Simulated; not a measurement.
Clean, relaxed (100) surface of Ag, space group Fm-3m (No. 225) (top face towards +c; atoms held fixed, by place in the list: 1, 2, 3, 4, 5, 6, 7, 8):

```
Ag
1.0
     5.76066    0.00000    0.00000
     0.00000    5.76066    0.00000
     0.00000    0.00000   23.11011
Ag
16
Direct
  0.25000 0.25000 0.36780
  0.25000 0.75000 0.36780
  0.75000 0.25000 0.36780
  0.75000 0.75000 0.36780
  0.50000 0.50000 0.45593
  0.50000 0.00000 0.45593
  0.00000 0.50000 0.45593
  0.00000 0.00000 0.45593
  0.75000 0.75000 0.54505
  0.75000 0.25000 0.54505
  0.25000 0.75000 0.54505
  0.25000 0.25000 0.54505
  0.00000 0.00000 0.63334
  0.00000 0.50000 0.63334
  0.50000 0.00000 0.63334
  0.50000 0.50000 0.63334
```

The calculation used DFT PBE+D3(BJ), scalar-relativistic, plane waves, PAW. Cutoff 420 eV; k points 5×5×1 on the computed 16-atom cell (Γ-centred); Gaussian smearing, width 0.10 eV; no spin polarisation. A dipole correction removes the field between periodic images along c.

O2 is adsorbed on the top face, one adsorbate per 33.2 Å², and relaxed from 2 starting sites (fractions of a and b). The adsorption energy is E(slab + adsorbate) − E(slab) − E(free adsorbate, spin-polarised where open-shell). Heights count from the highest slab atom after relaxation. Δφ is the top face's. Δp counts per cell along +c. Bonded neighbours lie within 1.25 times the sum of covalent radii (1.35 for H) and, on that scale, within 12 % of the closest. With the adsorbate the cell is lengthened along c to keep the vacuum.

```tsv
start	ends at	E_ads (eV)	height (Å)	shortest contact	Δφ (eV)	Δp (e·Å)	whole?
top (Ag) at (0.00, 0.00)	(0.13, 0.75), 2 bonded neighbours (Ag)	-0.49	1.50	O–Ag 2.25 Å	+1.67	-0.307	yes
bridge (Ag-Ag) at (0.00, 0.25)	(0.75, 0.37), 2 bonded neighbours (Ag)	-0.49	1.51	O–Ag 2.25 Å	+1.67	-0.309	yes
```

Among the sites tried, the lowest end comes from the bridge (Ag-Ag) at (0.00, 0.25) start; the top (Ag) at (0.00, 0.00) start ended within 0.02 eV of it, though not always at the same place; other sites may lie lower.

Each end is the local minimum or symmetric point that its start leads to. The slab is only 6.1 Å thick, so the energies aren't converged with thickness.

Spin polarisation was left out, and a magnetic state may lie lower.

Wall time of the runs, where recorded: PBE+D3(BJ) cell relaxation, 3.1 s on 4 threads; PBE+D3(BJ) relaxation (4 runs, 2 to 18 atoms), 68 s to 21 min each on 1 to 4 threads. They ran on Arm Neoverse V1 or Intel Xeon Platinum 8375C (Ice Lake), where recorded. Launch command of the longest: `dft run input.yaml --threads 4 --pin off --max-ram 10240MiB --backend cpu --events-out ev --progress --plain --runs-dir out`. Each time covers all that its run computed. Some hosts were shared with other jobs. The program was a development build.
